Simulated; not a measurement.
# Ta2C, one structure, two calculations

Cell: an entry of the Crystallography Open Database (COD), ions relaxed with PBE at fixed cell.

```xyz
3
Lattice="3.1059 0.0000 0.0000 -1.5530 2.6898 0.0000 0.0000 0.0000 4.9464" Properties=species:S:1:pos:R:3 pbc="T T T"
Ta    0.0000    1.7932    1.2540
Ta    1.5530    0.8966    3.6924
C     0.0000    0.0000    0.0000
```

Atoms are numbered from 1 in the order listed; like atoms form one site, named after its first atom.

First run. Method: Kohn–Sham DFT, PBE, plane waves and PAW, scalar-relativistic, 420 eV cutoff, Γ-centred 17×17×10 k-points, Fermi–Dirac smearing 0.05 eV.

| site | atom | V_zz (10²¹ V/m²) | η |
| --- | --- | --- | --- |
| Ta | 1 | -8.42 | 0.00 |

Second run. The same atoms and settings, except that the functional is PBEsol.

(1) What does the second run give?

Results:

(1) 

```
site  atom   V_zz     η  change of V_zz
  Ta     1  -8.36  0.00           +0.06
```

The largest change of V_zz is on Ta, from -8.42 to -8.36. In per cent, |V_zz| changes by -1 on Ta (all sites that start above 2). Sites with |V_zz| of 0.02 or less aren't listed.

The run finds no gap above 0.1 eV (a metal, or nearly one), so the gradients can move by 10 % or more with the k-mesh. Without spin–orbit coupling the gradients at and beside Ta can be off by some per cent, at some sites by more.
For the first run: With these PAW files V_zz is typically within 2 to 3 % of all-electron values, but misses above 10 % occur on Ta.

Timing: of two timed runs behind this (inputs of 3 atoms), the shorter took 16 s of wall time and the longer 32 s, on one thread of Intel Xeon Platinum 8259CL (Skylake/Cascade Lake). Launch command: `dft run input.yaml --threads 1 --pin off --max-ram 3072MiB --backend cpu --events-out ev --progress --plain --runs-dir out`. The hosts were shared with other jobs. The program was a development build.
